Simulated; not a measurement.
**Na₂S: consecutive steps of a trajectory**

Computed with DFT PBE, scalar-relativistic, plane waves, PAW. Cutoff 420 eV, shifted (0.5, 0.5, 0.5 steps) 2×2×2 k-points, Fermi–Dirac smearing of 0.039 eV. The mesh is coarse. No spin polarisation.

18 atoms, starting at 1.01 times the perfect crystal's volume (space group P6_3/mmc, the cell as given, not relaxed at this level); Langevin thermostat and barostat at 450 K (friction 0.05 fs⁻¹), target pressure 0 GPa; 48 steps of 3 fs. The run is short and not equilibrated. The steps keep the starting cell's plane waves.

Positions in Å, velocities in 0.01 Å/fs, forces in eV/Å; dE is the potential energy from the first frame shown.

```xyz
18
Lattice="6.9747 -4.0268 0.0000 6.9747 4.0268 0.0000 4.6498 0.0000 6.6164" Properties=species:S:1:pos:R:3:v100:R:3:forces:R:3 pbc="T T T" time_fs=96.00 dE_eV=0.0000 T_K=426
Na    6.8760   -1.5562    5.1191    0.0395    0.0841    0.0867    0.5147    0.5519    0.0385
Na   11.6530   -1.3260    5.0661   -0.5382   -0.2091   -0.4210   -0.2702    0.2816   -0.0893
Na    9.2147    2.6818    5.1954    0.0000   -0.3778    0.1932    0.0976   -0.4301   -0.2681
Na    9.3201   -2.6317    1.6483   -0.1920   -0.3558    0.2378   -0.0875   -0.1278    0.0644
Na    7.0023    1.4104    1.8633    0.2892   -0.2049    0.5385   -0.4493   -0.4002   -0.2573
Na   11.5354    1.4021    1.8626    0.0730   -0.4863    0.1084   -0.0668   -0.3272    0.0906
Na   14.0027   -0.0542    3.2084   -0.3676   -0.6995   -0.0461   -0.0297    0.1226    0.1988
Na    4.7690   -0.2655    3.4040   -0.0176    0.5560    0.9944   -0.1618    0.3672    0.1542
Na    9.0812   -0.1431    3.4249    0.3408    0.2208    0.2709    0.1571    0.0529    0.0763
Na   -0.2163    0.0521   -0.0177    0.0938   -0.5083    0.4923    0.2294   -0.0317    0.2058
Na    4.4490   -0.1765    0.1475    0.5866   -0.0548    0.2005    0.2650    0.0310   -0.1461
Na    9.4898   -0.0020    0.0530   -0.1701    0.0207    0.1749   -0.2704    0.0925    0.1876
S     6.8805   -1.4122    1.7269    0.3619    0.3030   -0.1867    0.3427    0.2014    0.0733
S    11.5914   -1.2217    2.0401    0.0369   -0.0259    0.7787   -0.2091   -0.2852   -0.5784
S     9.2288    2.7174    1.7772   -0.2247    0.5940    0.3274    0.3893    0.1798   -0.1357
S     9.3587   -2.7480    5.1418   -0.4513   -0.2271    0.4102   -0.5634    0.2639   -0.0425
S     6.8421    1.3039    4.8798    0.2233   -0.4307    0.5534    0.7257   -0.3016    0.4127
S    11.6028    1.4039    5.1774   -0.4853   -0.0339    0.0253   -0.6131   -0.2408    0.0150
18
Lattice="6.9748 -4.0269 0.0000 6.9748 4.0269 0.0000 4.6498 0.0000 6.6165" Properties=species:S:1:pos:R:3:v100:R:3:forces:R:3 pbc="T T T" time_fs=99.00 dE_eV=-0.0531 T_K=548
Na    6.8829   -1.5523    5.1198    0.4067    0.1734   -0.0422    0.4144    0.4827    0.0336
Na   11.6397   -1.3300    5.0556   -0.3504   -0.0589   -0.2797   -0.2053    0.2396   -0.0588
Na    9.2149    2.6688    5.1990    0.0078   -0.4853    0.0402    0.0744   -0.3794   -0.2715
Na    9.3207   -2.6423    1.6548    0.2262   -0.3457    0.1916   -0.0945   -0.0594    0.0649
Na    7.0097    1.4039    1.8810    0.1975   -0.2288    0.6415   -0.4489   -0.4026   -0.2681
Na   11.5354    1.3843    1.8615   -0.0770   -0.6966   -0.1844   -0.0449   -0.1892    0.0933
Na   13.9925   -0.0793    3.2130   -0.3231   -0.9706    0.3484   -0.0078    0.1706    0.2152
Na    4.7677   -0.2511    3.4340   -0.0763    0.4036    0.9999   -0.1647    0.3203    0.0807
Na    9.0919   -0.1281    3.4356    0.3703    0.7796    0.4411    0.1499    0.0302    0.0616
Na   -0.2139    0.0335   -0.0049    0.0640   -0.7300    0.3608    0.2258   -0.0075    0.2009
Na    4.4632   -0.1769    0.1512    0.3611    0.0247    0.0509    0.2616    0.0218   -0.1157
Na    9.4900   -0.0040    0.0527    0.1756   -0.1545   -0.1944   -0.2938    0.0725    0.1944
S     6.8900   -1.4013    1.7191    0.2651    0.4243   -0.3312    0.2731    0.1525    0.1091
S    11.5902   -1.2264    2.0626   -0.1231   -0.2850    0.7163   -0.1927   -0.3153   -0.5836
S     9.2270    2.7362    1.7872    0.0973    0.6498    0.3377    0.3949    0.0630   -0.1424
S     9.3487   -2.7575    5.1541   -0.2160   -0.4046    0.4079   -0.5223    0.2460   -0.0211
S     6.8521    1.2911    4.8973    0.4356   -0.4257    0.6140    0.6497   -0.2459    0.3923
S    11.5838    1.3991    5.1795   -0.7822   -0.2878    0.1106   -0.4690   -0.1995    0.0153
18
Lattice="6.9755 -4.0273 0.0000 6.9755 4.0273 0.0000 4.6504 0.0000 6.6172" Properties=species:S:1:pos:R:3:v100:R:3:forces:R:3 pbc="T T T" time_fs=102.00 dE_eV=-0.0910 T_K=519
Na    6.8938   -1.5481    5.1185    0.2623    0.1113   -0.0850    0.3023    0.4110    0.0280
Na   11.6314   -1.3299    5.0516   -0.2890    0.0692   -0.0228   -0.1608    0.1862   -0.0249
Na    9.2132    2.6498    5.2033   -0.1874   -0.7959    0.2131    0.0709   -0.3026   -0.2736
Na    9.3240   -2.6497    1.6566   -0.0732   -0.1241   -0.0785   -0.1184    0.0049    0.0705
Na    7.0082    1.4028    1.8966   -0.3485    0.1464    0.3852   -0.4067   -0.4044   -0.2849
Na   11.5360    1.3633    1.8519    0.0334   -0.7062   -0.4702   -0.0118   -0.0502    0.0986
Na   13.9831   -0.1039    3.2282   -0.4015   -0.6643    0.6404    0.0181    0.2170    0.2072
Na    4.7649   -0.2364    3.4649   -0.1441    0.5790    1.0288   -0.1741    0.2683    0.0048
Na    9.0984   -0.1091    3.4504   -0.0053    0.4814    0.5162    0.1518    0.0059    0.0264
Na   -0.2103    0.0167    0.0058    0.1755   -0.3898    0.3583    0.2242    0.0118    0.2006
Na    4.4721   -0.1782    0.1546    0.2002   -0.1110    0.1772    0.2655    0.0098   -0.0793
Na    9.4931   -0.0046    0.0467   -0.0464    0.1116   -0.2033   -0.3251    0.0555    0.2191
S     6.8995   -1.3872    1.7064    0.3184    0.5215   -0.5248    0.2085    0.0962    0.1536
S    11.5881   -1.2334    2.0870   -0.1035   -0.1759    0.8939   -0.1702   -0.3318   -0.5880
S     9.2306    2.7551    1.8010    0.0735    0.5858    0.5706    0.3604   -0.0612   -0.1456
S     9.3427   -2.7674    5.1664   -0.2526   -0.2340    0.3724   -0.4918    0.2129    0.0028
S     6.8630    1.2767    4.9169    0.2336   -0.5419    0.6505    0.5716   -0.1902    0.3693
S    11.5667    1.3913    5.1841   -0.4332   -0.2362    0.1549   -0.3145   -0.1390    0.0154
18
Lattice="6.9762 -4.0277 0.0000 6.9762 4.0277 0.0000 4.6508 0.0000 6.6179" Properties=species:S:1:pos:R:3:v100:R:3:forces:R:3 pbc="T T T" time_fs=105.00 dE_eV=-0.1084 T_K=476
Na    6.9039   -1.5477    5.1187    0.3630   -0.0760    0.0643    0.2089    0.3728    0.0207
Na   11.6240   -1.3288    5.0493   -0.2824    0.0129   -0.1589   -0.1266    0.1395    0.0094
Na    9.2089    2.6273    5.2048   -0.1639   -0.7168   -0.1547    0.0752   -0.2152   -0.2749
Na    9.3271   -2.6515    1.6497    0.2117    0.0261   -0.3965   -0.1394    0.0447    0.0686
Na    6.9985    1.4029    1.9042   -0.3421   -0.1503    0.1060   -0.3514   -0.4023   -0.2907
Na   11.5331    1.3405    1.8433   -0.3069   -0.8122   -0.1140    0.0181    0.1012    0.1088
Na   13.9718   -0.1225    3.2452   -0.4446   -0.5711    0.4735    0.0483    0.2496    0.1943
Na    4.7581   -0.2208    3.4967   -0.3402    0.4585    1.0630   -0.1818    0.2205   -0.0673
Na    9.0989   -0.1007    3.4677   -0.0270    0.0803    0.6124    0.1497   -0.0074   -0.0199
Na   -0.2074    0.0038    0.0180    0.0189   -0.4670    0.4547    0.2228    0.0258    0.1972
Na    4.4810   -0.1858    0.1554    0.3606   -0.3959   -0.1251    0.2631   -0.0017   -0.0361
Na    9.4940    0.0016    0.0411    0.0436    0.2987   -0.1728   -0.3555    0.0333    0.2457
S     6.9076   -1.3719    1.6937    0.1674    0.5075   -0.3314    0.1433    0.0381    0.1907
S    11.5846   -1.2370    2.1133   -0.2049   -0.0537    0.8438   -0.1544   -0.3646   -0.5942
S     9.2289    2.7718    1.8157   -0.2480    0.5061    0.4012    0.3378   -0.1657   -0.1497
S     9.3353   -2.7767    5.1780   -0.3049   -0.3714    0.3659   -0.4541    0.1769    0.0270
S     6.8708    1.2636    4.9371    0.2409   -0.3346    0.6644    0.5024   -0.1518    0.3488
S    11.5550    1.3854    5.1873   -0.4270   -0.1704    0.0243   -0.2062   -0.0938    0.0215
18
Lattice="6.9770 -4.0282 0.0000 6.9770 4.0282 0.0000 4.6514 0.0000 6.6187" Properties=species:S:1:pos:R:3:v100:R:3:forces:R:3 pbc="T T T" time_fs=108.00 dE_eV=-0.1140 T_K=401
Na    6.9168   -1.5450    5.1227    0.4372    0.2674    0.1609    0.0946    0.3423    0.0156
Na   11.6143   -1.3245    5.0455   -0.4481    0.2793   -0.1305   -0.0829    0.0831    0.0442
Na    9.2040    2.6068    5.1967   -0.2344   -0.6666   -0.4200    0.0754   -0.1357   -0.2738
Na    9.3329   -2.6504    1.6437    0.1042    0.0659   -0.0161   -0.1689    0.0701    0.0578
Na    6.9899    1.3962    1.9094   -0.2807   -0.3041    0.2275   -0.3126   -0.3689   -0.2833
Na   11.5289    1.3209    1.8432   -0.0609   -0.4918    0.0931    0.0352    0.2364    0.1160
Na   13.9588   -0.1311    3.2619   -0.5317    0.0012    0.6108    0.0778    0.2605    0.1691
Na    4.7505   -0.2100    3.5262   -0.2012    0.2564    0.8737   -0.1812    0.1898   -0.1314
Na    9.1027   -0.1013    3.4843    0.2160   -0.1188    0.4655    0.1399   -0.0100   -0.0648
Na   -0.2069   -0.0073    0.0241    0.0185   -0.2770   -0.0507    0.2217    0.0366    0.2086
Na    4.4877   -0.1994    0.1543    0.0509   -0.5051    0.0526    0.2596   -0.0014    0.0070
Na    9.4962    0.0112    0.0329    0.0294    0.3451   -0.3732   -0.3809    0.0036    0.2755
S     6.9100   -1.3555    1.6809   -0.0584    0.5920   -0.5381    0.1037   -0.0293    0.2199
S    11.5812   -1.2364    2.1378   -0.1095    0.0949    0.7742   -0.1353   -0.4121   -0.6004
S     9.2227    2.7853    1.8242   -0.2399    0.3670    0.1501    0.3264   -0.2443   -0.1505
S     9.3256   -2.7843    5.1854   -0.4078   -0.1179    0.0908   -0.4050    0.1428    0.0403
S     6.8784    1.2540    4.9580    0.2064   -0.3138    0.6879    0.4267   -0.1254    0.3236
S    11.5424    1.3792    5.1849   -0.4940   -0.2506   -0.2220   -0.0941   -0.0382    0.0266
18
Lattice="6.9776 -4.0285 0.0000 6.9776 4.0285 0.0000 4.6517 0.0000 6.6192" Properties=species:S:1:pos:R:3:v100:R:3:forces:R:3 pbc="T T T" time_fs=111.00 dE_eV=-0.1087 T_K=343
Na    6.9273   -1.5427    5.1234    0.2153   -0.1069   -0.1372    0.0087    0.3415    0.0174
Na   11.6014   -1.3123    5.0460   -0.4711    0.5344    0.1331   -0.0278   -0.0002    0.0672
Na    9.1997    2.5885    5.1806   -0.0971   -0.5616   -0.6801    0.0762   -0.0623   -0.2702
Na    9.3396   -2.6489    1.6462    0.2880    0.0509    0.1698   -0.2052    0.0950    0.0396
Na    6.9829    1.3853    1.9135   -0.2255   -0.4231    0.0338   -0.2782   -0.3009   -0.2681
Na   11.5311    1.3042    1.8469    0.1455   -0.6258    0.1459    0.0175    0.3439    0.1143
Na   13.9429   -0.1293    3.2837   -0.6012    0.1150    0.8210    0.1056    0.2405    0.1157
Na    4.7472   -0.2030    3.5455   -0.0505    0.2161    0.3908   -0.1806    0.1760   -0.1757
Na    9.1066   -0.1036    3.4952   -0.0120   -0.0321    0.2408    0.1308   -0.0082   -0.0986
Na   -0.2063   -0.0167    0.0193    0.0248   -0.3454   -0.2652    0.2255    0.0430    0.2388
Na    4.4965   -0.2114    0.1609    0.5086   -0.2939    0.3907    0.2424    0.0050    0.0286
Na    9.5005    0.0268    0.0163    0.2032    0.6870   -0.7319   -0.3966   -0.0350    0.3239
S     6.9042   -1.3418    1.6688   -0.3672    0.3258   -0.2734    0.1053   -0.0875    0.2463
S    11.5788   -1.2345    2.1552   -0.1120    0.0379    0.3758   -0.1173   -0.4675   -0.5980
S     9.2166    2.7958    1.8248   -0.2135    0.3170   -0.1187    0.3140   -0.3106   -0.1379
S     9.3183   -2.7873    5.1910   -0.1281   -0.0661    0.2523   -0.3667    0.1026    0.0308
S     6.8854    1.2477    4.9740    0.2191   -0.1124    0.3533    0.3427   -0.1011    0.2967
S    11.5317    1.3725    5.1789   -0.2778   -0.1957   -0.2067    0.0038    0.0259    0.0292
18
Lattice="6.9785 -4.0291 0.0000 6.9785 4.0291 0.0000 4.6524 0.0000 6.6201" Properties=species:S:1:pos:R:3:v100:R:3:forces:R:3 pbc="T T T" time_fs=114.00 dE_eV=-0.0947 T_K=356
Na    6.9302   -1.5372    5.1229   -0.0846    0.4882    0.0593   -0.0166    0.3410    0.0203
Na   11.5944   -1.2964    5.0524   -0.0993    0.5345    0.2521    0.0000   -0.1024    0.0745
Na    9.1976    2.5713    5.1622   -0.1232   -0.6048   -0.5970    0.0863   -0.0007   -0.2669
Na    9.3535   -2.6398    1.6489    0.5537    0.5791   -0.0049   -0.2638    0.0788    0.0205
Na    6.9765    1.3689    1.9188   -0.2597   -0.6773    0.3060   -0.2335   -0.2005   -0.2566
Na   11.5362    1.2891    1.8493    0.0921   -0.3858   -0.0037   -0.0068    0.4258    0.1085
Na   13.9243   -0.1285    3.3048   -0.7571   -0.0586    0.5517    0.1402    0.2197    0.0599
Na    4.7451   -0.1976    3.5506   -0.1284    0.1423   -0.0833   -0.1879    0.1697   -0.1862
Na    9.1049   -0.1071    3.5033   -0.1773   -0.2029    0.2692    0.1328   -0.0100   -0.1190
Na   -0.2029   -0.0216    0.0099    0.1992    0.0152   -0.3643    0.2300    0.0403    0.2735
Na    4.5126   -0.2192    0.1751    0.5239   -0.2274    0.5551    0.2138    0.0068    0.0265
Na    9.5086    0.0479   -0.0021    0.2514    0.7208   -0.4877   -0.4066   -0.0738    0.3708
S     6.8995   -1.3332    1.6677   -0.0056    0.2551    0.1843    0.1095   -0.1366    0.2605
S    11.5776   -1.2341    2.1661   -0.0724   -0.0022    0.3308   -0.0876   -0.5141   -0.5810
S     9.2136    2.8065    1.8279   -0.0677    0.3698    0.3050    0.2983   -0.3610   -0.1333
S     9.3170   -2.7954    5.1979   -0.0425   -0.4462    0.1663   -0.3465    0.1141    0.0168
S     6.8914    1.2468    4.9852    0.1189    0.0376    0.3456    0.2664   -0.0956    0.2763
S    11.5261    1.3628    5.1751   -0.1908   -0.4627   -0.0949    0.0718    0.0986    0.0345
```

Q: What is the next frame? The thermostat's random kicks make it one of many possible.

A:
```xyz
18
Lattice="6.9804 -4.0301 0.0000 6.9804 4.0301 0.0000 4.6536 0.0000 6.6219" Properties=species:S:1:pos:R:3:v100:R:3:forces:R:3 pbc="T T T" time_fs=117.00 dE_eV=-0.0752 T_K=387
Na    6.9280   -1.5188    5.1281   -0.1853    0.7660    0.1896   -0.0095    0.2881    0.0210
Na   11.5973   -1.2857    5.0585    0.0870    0.1926    0.0628    0.0054   -0.1895    0.0803
Na    9.1966    2.5593    5.1488   -0.1083   -0.2379   -0.3907    0.1031    0.0354   -0.2670
Na    9.3734   -2.6204    1.6498    0.5956    0.7574    0.0373   -0.3205    0.0044    0.0019
Na    6.9704    1.3516    1.9267   -0.2687   -0.4931    0.1887   -0.1820   -0.0932   -0.2492
Na   11.5398    1.2738    1.8515   -0.0608   -0.6496    0.1133   -0.0033    0.5157    0.0968
Na   13.9070   -0.1275    3.3213   -0.6440    0.1270    0.4859    0.1873    0.2150    0.0183
Na    4.7384   -0.1958    3.5494   -0.4047   -0.0176   -0.0626   -0.1955    0.1636   -0.1839
Na    9.1036   -0.1153    3.5034   -0.0777   -0.3418   -0.3287    0.1359   -0.0065   -0.1130
Na   -0.1931   -0.0248   -0.0021    0.4619   -0.2253   -0.4319    0.2260    0.0372    0.3120
Na    4.5313   -0.2271    0.1876    0.6430   -0.2954    0.2724    0.1914    0.0073    0.0141
Na    9.5183    0.0723   -0.0185    0.2231    0.9043   -0.6014   -0.4233   -0.0976    0.4022
S     6.9060   -1.3244    1.6734    0.3081    0.3562    0.1684    0.0799   -0.1998    0.2634
S    11.5856   -1.2325    2.1765    0.3961    0.1307    0.3244   -0.0741   -0.5664   -0.5637
S     9.2142    2.8153    1.8333   -0.0648    0.1677    0.0237    0.2890   -0.3723   -0.1373
S     9.3210   -2.8040    5.2042    0.1411   -0.0756    0.1558   -0.3412    0.1476    0.0100
S     6.8997    1.2417    4.9953    0.3026   -0.3965    0.2389    0.1997   -0.0687    0.2617
S    11.5230    1.3507    5.1782   -0.2217   -0.3658    0.2117    0.1315    0.1796    0.0323
```

Wall time of the runs with 18 atoms in the input: PBE single point, 3.3 s; PBE dynamics run, 2.8 min. They ran on 4 threads (processor not recorded). Launch command: `dft run input.yaml --threads 4 --pin off --max-ram 5120MiB --backend cpu --events-out ev --progress --plain --runs-dir out`. The times give a sense of scale, and aren't a controlled comparison. The program was a development build.
